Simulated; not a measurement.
# CrAgS2 (R3m): a series of runs

One crystal, CrAgS2, is run at these levels: PBEsol; tasks: band structure.

Program: an electronic-structure code. These are calculated values, not measurements. Logs are shortened: lines on timing, memory, paths and dates and some standing lists are left out, and cuts for length are marked.

### 1 Starting point

It takes space group R3m (No. 160, trigonal). The conventional cell has a = 3.497 Å, b = 3.497 Å, c = 20.481 Å, α = 90.00°, β = 90.00°, γ = 120.00°. Around Ag (site symmetry 3m) lie 4 S at 2.36 to 2.71 Å. Around Cr (site symmetry 3m) lie 6 S at 2.39 to 2.45 Å. Around S (site symmetry 3m) lie 3 Cr at 2.45 Å and 3 Ag at 2.71 Å. Around S (site symmetry 3m) lie 1 Ag at 2.36 Å and 3 Cr at 2.39 Å.

### 2 Band structure, PBEsol, collinear spin, ferromagnetic start

The input, input.yaml:

```yaml
crystal:
  lattice:
    - [1.7487, 1.0096124157, 6.827]
    - [-1.7487, 1.0096124157, 6.827]
    - [0.0, -2.0192248315, 6.827]
  atoms:
    - { symbol: Ag, position: [0.844, 0.844, 0.844] }
    - { symbol: Cr, position: [0.0, 0.0, 0.0], spin: 3.0 }
    - { symbol: S, position: [0.2659, 0.2659, 0.2659] }
    - { symbol: S, position: [0.7287, 0.7287, 0.7287] }
kpoints:
  mp_grid: { grid: [9, 9, 9] }
  band_path:
    path:
      - [0.0, 0.0, 0.0]
      - [0.5, 0.0, 0.0]
      - [0.5, 0.1812466927, -0.1812466927]
    npoints: 8
scf:
  occupations: { method: fermi_dirac, width: 0.05 }
hamiltonian:
  xc: pbesol
  pseudopotentials: { kind: all_electron, lapw: { basis_error: 0.002 } }
magnetization:
  spin_polarized: true
output:
  forces: true
  stress: true
  eigenvalues: true
```

Potentials or basis: all-electron LAPW, scalar-relativistic.

On the command line:

```sh
> dft run input.yaml --threads 4 --pin off --max-ram 12288MiB --backend cpu --events-out ev --progress --plain --runs-dir out
```

Log:

```text
Warning: RAYON_NUM_THREADS=4 ignored (pool sized by the plan → 4); use --threads N
LAPW: plane waves up to 8.345 Å⁻¹, error target 2.0e-3 eV per atom; small_component_spin mean_spin; S in spheres of 1.022 Å, 14 of its electrons in bands, Dirac shells []; Cr in spheres of 1.339 Å, 14 of its electrons in bands, Dirac shells []; Ag in spheres of 1.339 Å, 29 of its electrons in bands, Dirac shells [] (how accurate: hamiltonian.pseudopotentials.lapw.basis_error, Limitations)
Engine: dft, x86_64-unknown-linux-gnu
Pseudopotentials: kind: all_electron
Pseudopotential: Ag, LAPW, valence charge 29, lapw/all_electron/scalar/gaussian/Ag, Koelling and Harmon's equation, gaussian nucleus
Pseudopotential: Cr, LAPW, valence charge 14, lapw/all_electron/scalar/gaussian/Cr, Koelling and Harmon's equation, gaussian nucleus
Pseudopotential: S, LAPW, valence charge 14, lapw/all_electron/scalar/gaussian/S, Koelling and Harmon's equation, gaussian nucleus
Functional definition: PBEsol
  exchange = pbesol_x
  correlation = pbesol_c
Crystal: 4 atoms, lattice volume = 72.319 Å³
Basis set: ecut = 265.3116700812203 eV, 733 PW (Γ), FFT grids on a1−a3, a2−a3, a3, exchange–correlation at level 2
Bands: 45, of which v1, the nominal top of the filled ones, is band 36 counted from 1 (35 counted from 0)
Symmetry: 6 space group operations
Space group: R3m (ITA 160), of the structure as read, at distance tolerance 4.2e-5 Å
Magnetic group: BNS 160.65 (UNI 1295), of the structure as read, at distance tolerance 4.2e-5 Å
k-points: 85 of 729 (time reversal used)
Non-local potential: Ag, projectors of the file, none
Non-local potential: Cr, projectors of the file, none
Non-local potential: S, projectors of the file, none
Initial density: superposition of atomic densities (chi_scale 0.1, normalization cell, long waves kept (reshape's long-wave potential 0.13 eV rms))
Starting moments: Σ|m| = 3 μB on 1 of 4 sites
Initial wavefunctions: plane waves of lowest kinetic energy (no species holds an atomic orbital)
Functional: x = pbesol(κ = 0.804, μ = 0.12345679012345678), c = pbesol(β = 0.046)
iter 1 solved again at ethr=4.28e-3 eV; its pass at ethr=1.00e-1 eV (dr2=3.04e0 eV) is discarded
SCF iter   1: F=—  HF=-194848.377362 eV  |F-HF|=—  |Δ(HF+E_count)|=         —  Δρ=2.55e-2 (↑2.00e-2 ↓2.55e-2)  dr2=3.05e0  dr2_m=1.52e-2  M=2.996 μB ∫|m|=3.120 μB  β_m=0.30  ethr=4.28e-3  ⟨swp⟩=2.0  Hψ=49615  notcnv=0
Mixer restart at iter 1: flushing history
preconditioner: auto → Resta (q_TF=auto, 2.720 Å⁻¹)  ε∞=7.2  [insulator: Δε(μ)=0.299 eV  Ē_g=9.419 eV  σ=0.050 eV  W_gap=0.89  n_scr=28 (ndim 8)  ℏωp=23.5 eV  f_vac=0.048  D(μ)=0.09/eV (n_scr^D=0)  ε∞_Penn≈7.2]
spin=Collinear: Resta preconditioning applied to the charge; magnetization (m = ρ↑ − ρ↓) channel mixes plain (no charge-response kernel on spin).
SCF iter   2: F=—  HF=-194848.106893 eV  |F-HF|=—  |Δ(HF+E_count)|=   2.70e-1  Δρ=1.44e-2 (↑9.67e-3 ↓1.44e-2)  dr2=9.32e-1  dr2_m=1.98e-2  M=3.000 μB ∫|m|=3.208 μB  β_m=0.34  ethr=4.28e-3  ⟨swp⟩=2.2  Hψ=21633  notcnv=0
SCF iter   3: F=—  HF=-194848.101116 eV  |F-HF|=—  |Δ(HF+E_count)|=   5.78e-3  Δρ=9.80e-3 (↑6.52e-3 ↓9.80e-3)  dr2=3.97e-1  dr2_m=8.55e-3  M=3.000 μB ∫|m|=3.225 μB  β_m=0.57  ethr=1.31e-3  ⟨swp⟩=2.1  Hψ=21607  notcnv=0
iter 4 solved again at ethr=1.14e-5 eV; its pass at ethr=5.58e-4 eV (dr2=8.06e-3 eV) is discarded
SCF iter   4: F=—  HF=-194848.134304 eV  |F-HF|=—  |Δ(HF+E_count)|=   3.32e-2  Δρ=1.51e-3 (↑1.34e-3 ↓1.51e-3)  dr2=8.07e-3  dr2_m=3.88e-5  M=3.000 μB ∫|m|=3.261 μB  β_m=0.74  ethr=1.14e-5  ⟨swp⟩=2.0  Hψ=38295  notcnv=0
SCF iter   5: F=—  HF=-194848.138606 eV  |F-HF|=—  |Δ(HF+E_count)|=         —  Δρ=5.00e-4 (↑5.00e-4 ↓4.95e-4)  dr2=1.16e-3  dr2_m=7.71e-7  M=3.000 μB ∫|m|=3.260 μB  β_m=0.80  ethr=1.14e-5  ⟨swp⟩=2.0  Hψ=20834  notcnv=0
the basis was enlarged: its passes take 968.4 KiB over the memory plan, 4 of 4 planned eigensolver slots
SCF iter   6: F=—  HF=-194848.138832 eV  |F-HF|=—  |Δ(HF+E_count)|=   2.27e-4  Δρ=2.49e-4 (↑2.49e-4 ↓1.92e-4)  dr2=2.47e-4  dr2_m=1.94e-6  M=3.000 μB ∫|m|=3.258 μB  β_m=0.73  ethr=1.64e-6  ⟨swp⟩=2.0  Hψ=20834  notcnv=0
SCF iter   7: F=—  HF=-194848.138800 eV  |F-HF|=—  |Δ(HF+E_count)|=   3.18e-5  Δρ=1.10e-4 (↑1.10e-4 ↓9.67e-5)  dr2=1.20e-4  dr2_m=1.66e-7  M=3.000 μB ∫|m|=3.259 μB  β_m=0.59  ethr=3.48e-7  ⟨swp⟩=2.0  Hψ=20834  notcnv=0
SCF iter   8: F=—  HF=-194848.138757 eV  |F-HF|=—  |Δ(HF+E_count)|=   4.32e-5  Δρ=4.99e-5 (↑4.99e-5 ↓4.96e-5)  dr2=2.55e-5  dr2_m=1.65e-8  M=3.000 μB ∫|m|=3.258 μB  β_m=0.77  ethr=1.68e-7  ⟨swp⟩=2.0  Hψ=20833  notcnv=0
SCF iter   9: F=—  HF=-194848.138750 eV  |F-HF|=—  |Δ(HF+E_count)|=   7.01e-6  Δρ=1.77e-5 (↑1.77e-5 ↓1.70e-5)  dr2=2.08e-6  dr2_m=1.79e-9  M=3.000 μB ∫|m|=3.258 μB  β_m=0.78  ethr=3.59e-8  ⟨swp⟩=2.0  Hψ=20833  notcnv=0
SCF iter  10: F=—  HF=-194848.138750 eV  |F-HF|=—  |Δ(HF+E_count)|=   1.96e-7  Δρ=6.53e-6 (↑6.36e-6 ↓6.53e-6)  dr2=1.87e-7  dr2_m=8.79e-10  M=3.000 μB ∫|m|=3.258 μB  β_m=0.89  ethr=2.92e-9  ⟨swp⟩=2.3  Hψ=20890  notcnv=0
SCF iter  11: F=-194848.138750 eV  HF=-194848.138750 eV  |F-HF|=9.90e-10  |Δ(HF+E_count)|=   4.51e-8  Δρ=2.11e-6 (↑2.11e-6 ↓2.09e-6)  dr2=2.27e-8  dr2_m=1.52e-11  M=3.000 μB ∫|m|=3.258 μB  ethr=2.63e-10  ⟨swp⟩=2.1  Hψ=20842  notcnv=0
SCF 1 converged in 11 iterations: F = -194848.138750 eV  dr2 = 2.27e-8
the search or the solves at the SCF's close seem to have found levels that the self-consistency loop had missed (the run counts 1). By its estimate they hold under 1e-12 electrons; where the run keeps them, the occupations were computed again with them
NSCF: frozen V_eff on 17 k-points
SCF converged after 11 iterations
Magnetization: 2.9999 μB (36.9999 up, 34.0001 down)
Absolute magnetization: 3.2582 μB (∫|ρ↑−ρ↓|)
Spin contamination: 0.0632 ħ² per cell (⟨S²⟩ above its minimum at these occupations)
Per-site moments (μB) at R_I (Å): [(0.018445513980907435, 1.3394092399324506), (2.91189756145517, 1.3394092399324506), (-0.019942167246314924, 1.0220500248790623), (-0.05657497888254959, 1.0220500248790623)]
Free energy (F): -194848.138750 eV
Harris-Foulkes:  -194848.138750 eV  (|F-HF|=9.90e-10)
Internal energy: -194848.138688 eV  (E = F + TS)
E sigma→0 (E₀):  -194848.138719 eV
Entropy (-TS):   -0.000062 eV (-0.015 meV/atom)
Fermi energy:    11.395848 eV
--- Per-component energies (eV) ---
  E_band       = -6422.599638
  E_kinetic    = 201838.391271
  E_xc         = -6657.918183
  E_electrostatic = -390028.611776  (all electrons and nuclei)
  E_smearing   = -0.000062  (= −TS)
  E_closure    = 0.000000  (closes the sum)
  E_atoms      = -194824.026656  (free atoms, spherical and without spin; not in F)
  Σ components = -194848.138750   (vs F -194848.138750, Δ=0.00e0)
  Basis errors (estimates in eV, not in F): energy 7.5e-4 per atom: plane waves 6.5e-4 (3.8e-4 summed), levels above the bands 4.2e-74, relativity 2.9e-8, radial functions 9.6e-5, core shells 4.6e-8; eigenvalues (radial functions only) 3.7e-6; not estimated: angular momenta, meshes, grids; target (lapw.basis_error) 2.0e-3; muffin-tin radii S 1.022 Å, Cr 1.339 Å, Ag 1.339 Å
--- Forces (eV/Å), atoms counted from 1 ---
  atom   1  Ag     0.00000000    -0.00000000     0.42423662
  atom   2  Cr     0.00000000     0.00000000    -0.08817050
  atom   3  S      0.00000000    -0.00000000     0.24052738
  atom   4  S      0.00000000     0.00000000    -0.57655719
  max |Σ_I F_I| component: 3.63e-5 eV/Å
--- Stress (GPa, compression-positive) ---
       -3.381497       0.000000       0.000000
        0.000000      -3.381497       0.000000
        0.000000       0.000000      -4.449662
  P = ⅓ Tr σ = -3.7376 GPa (-37.376 kbar)
--- Band table (eV; the first three rows and the last of 170) ---
  k-point 0 ↑: bands = ["-343.5367", "-343.5367", "-343.4943", "-343.4943", "-343.4903", "-194.0731", "-193.9948", "-139.1439", "-139.1213", "-139.1213", "-139.0732", "-139.0350", "-139.0350", "-80.1593", "-61.3349", "-43.7450", "-43.6508", "-43.6508", "-32.8137", "-32.7811", "-32.7811", "-3.0938", "-1.6562", "4.5904", "6.3159", "6.9762", "6.9762", "7.3049", "7.3049", "7.6771", "7.6771", "9.6527", "9.7719", "9.7719", "9.9160", "10.8832", "10.8832", "13.0066", "13.2824", "13.2824", "16.5499", "18.6689", "19.0981", "19.0981", "20.8255"]
  k-point 1 ↑: bands = ["-343.5367", "-343.5367", "-343.4943", "-343.4943", "-343.4903", "-194.0731", "-193.9948", "-139.1439", "-139.1213", "-139.1213", "-139.0731", "-139.0350", "-139.0350", "-80.1592", "-61.3347", "-43.7448", "-43.6520", "-43.6511", "-32.8132", "-32.7845", "-32.7820", "-2.9630", "-1.6114", "4.7413", "6.3580", "6.8785", "6.9793", "7.1143", "7.3161", "7.5068", "7.7476", "9.3740", "9.5698", "9.7747", "10.1097", "10.5790", "11.0038", "12.6892", "13.1605", "13.6009", "17.1705", "18.6528", "19.0725", "19.5274", "19.7729"]
  k-point 2 ↑: bands = ["-343.5367", "-343.5367", "-343.4943", "-343.4943", "-343.4903", "-194.0731", "-193.9948", "-139.1439", "-139.1213", "-139.1213", "-139.0731", "-139.0350", "-139.0350", "-80.1591", "-61.3341", "-43.7445", "-43.6552", "-43.6520", "-32.8119", "-32.7929", "-32.7840", "-2.5991", "-1.4979", "5.1231", "6.2849", "6.4672", "6.8699", "6.9300", "7.3836", "7.4288", "7.8802", "8.4434", "9.2914", "9.7549", "10.2476", "10.5935", "11.0292", "12.0819", "12.9804", "14.3903", "17.2270", "18.0945", "19.1397", "19.6587", "20.4257"]
  k-point 84 ↓: bands = ["-343.5365", "-343.5365", "-343.4950", "-343.4950", "-343.4843", "-194.0791", "-194.0122", "-139.1508", "-139.1314", "-139.1314", "-139.0911", "-139.0624", "-139.0624", "-80.1568", "-58.4352", "-43.7360", "-43.6522", "-43.6513", "-29.9971", "-29.9081", "-29.9050", "-2.7543", "-1.8373", "5.4502", "6.6815", "6.9364", "7.0721", "7.2876", "7.3610", "7.5683", "8.7442", "8.8351", "9.7964", "10.2083", "12.4351", "12.6904", "13.1989", "13.8534", "14.5112", "15.3118", "17.0213", "18.0448", "19.4255", "20.1507", "20.4375"]
```

Wall time 1.9 min (4 threads of Intel Xeon at 2.50GHz (Skylake/Cascade Lake), shared host); peak memory 1 GiB.

What came out:

| Quantity | Value |
| --- | --- |
| Free energy | -194848.1388 eV |
| Pressure | -3.7 GPa |
| Largest force | 0.577 eV/Å |
| Band gap on the k mesh | 0.64 eV, indirect (least direct gap 0.79 eV) |
| Band gap along the path | 0.90 eV, indirect (least direct gap 1.07 eV) |
| Net moment | 3.00 μB per cell |
| Absolute moment | 3.26 μB per cell |
| Site moments | Ag +0.02; Cr +2.91; S -0.02, -0.06 μB |

Forces in eV/Å, atoms in the order of the input:
```
Ag   0.000  0.000  0.424
Cr   0.000  0.000 -0.088
S    0.000  0.000  0.241
S    0.000  0.000 -0.577
```

Stress tensor (GPa, compression positive):
```
-3.38  0.00  0.00
 0.00 -3.38  0.00
 0.00  0.00 -4.45
```

Levels at the corners of the path, in eV from the valence-band top:
Spin up:
```tsv
point	band 35	band 36	band 37	band 38	band 39	band 40
Γ	-1.14	-0.17	-0.17	1.95	2.23	2.23
L	-1.25	-0.74	-0.52	1.49	1.85	3.88
B1	-1.03	-0.45	-0.38	1.21	1.72	3.90
```
Spin down:
| point | band 31 | band 32 | band 33 | band 34 | band 35 | band 36 | band 37 | band 38 |
| --- | --- | --- | --- | --- | --- | --- | --- | --- |
| Γ | -2.67 | -1.39 | -0.17 | -0.17 | 1.04 | 1.34 | 1.34 | 2.55 |
| L | -2.65 | -2.47 | -1.79 | -1.42 | 0.90 | 2.22 | 2.38 | 2.97 |
| B1 | -2.95 | -2.64 | -1.77 | -1.55 | 1.73 | 2.03 | 2.26 | 2.50 |

Caveat: a cell with one magnetic atom can't hold antiferromagnetic order, which such compounds often take. As with any semilocal functional, this PBEsol gap is likely too small.

### 3 Band structure, PBEsol, collinear spin, ferromagnetic start

input.yaml, as its differences from that of step 2:

```diff
@@ -22,3 +22,6 @@
   xc: pbesol
-  pseudopotentials: { kind: all_electron, lapw: { basis_error: 0.002 } }
+  pseudopotentials:
+    kind: all_electron
+    lapw: { basis_error: 0.002 }
+    relativity: none
 magnetization:
```

Potentials or basis: all-electron LAPW, non-relativistic.

On the command line:

```sh
> dft run input.yaml --threads 4 --pin off --max-ram 12288MiB --backend cpu --events-out ev --progress --plain --runs-dir out
```

Wall time 1.7 min (4 threads of Intel Xeon at 2.50GHz (Skylake/Cascade Lake), shared host); peak memory 0.95 GiB.

The run converged. Its results:

- Free energy: -191448.3518 eV
- Pressure: -1.6 GPa
- Largest force: 0.956 eV/Å
- Band gap on the k mesh: 0.73 eV, indirect (least direct gap 0.82 eV)
- Band gap along the path: 0.93 eV, indirect (least direct gap 1.12 eV)
- Net moment: 3.00 μB per cell
- Absolute moment: 3.26 μB per cell
- Site moments: Ag +0.02; Cr +2.92; S -0.02, -0.06 μB

Forces in eV/Å, atoms in the order of the input:
```
Ag   0.000  0.000  0.686
Cr   0.000  0.000 -0.094
S    0.000  0.000  0.364
S    0.000  0.000 -0.956
```

Stress tensor (GPa, compression positive):
```
-2.13  0.00  0.00
 0.00 -2.13  0.00
 0.00  0.00 -0.41
```

Levels at the corners of the path, in eV from the valence-band top:
Spin up:
| point | band 30 | band 31 | band 32 | band 33 | band 34 | band 35 |
| --- | --- | --- | --- | --- | --- | --- |
| Γ | -1.12 | -0.16 | -0.16 | 2.23 | 2.23 | 2.28 |
| L | -1.25 | -0.75 | -0.52 | 1.60 | 1.86 | 3.98 |
| B1 | -1.03 | -0.46 | -0.38 | 1.23 | 1.70 | 4.20 |
Spin down:
```csv
point,band 26,band 27,band 28,band 29,band 30,band 31,band 32,band 33
Γ,-2.64,-1.36,-0.16,-0.16,1.19,1.35,1.35,2.77
L,-2.62,-2.59,-1.87,-1.45,0.93,2.22,2.41,3.09
B1,-3.08,-2.76,-1.85,-1.68,1.77,2.05,2.27,2.54
```

Caveat: relativity is left out, which matters for the heavier elements; a cell with one magnetic atom can't hold antiferromagnetic order, which such compounds often take.

(Continued in part 2 of 2.)
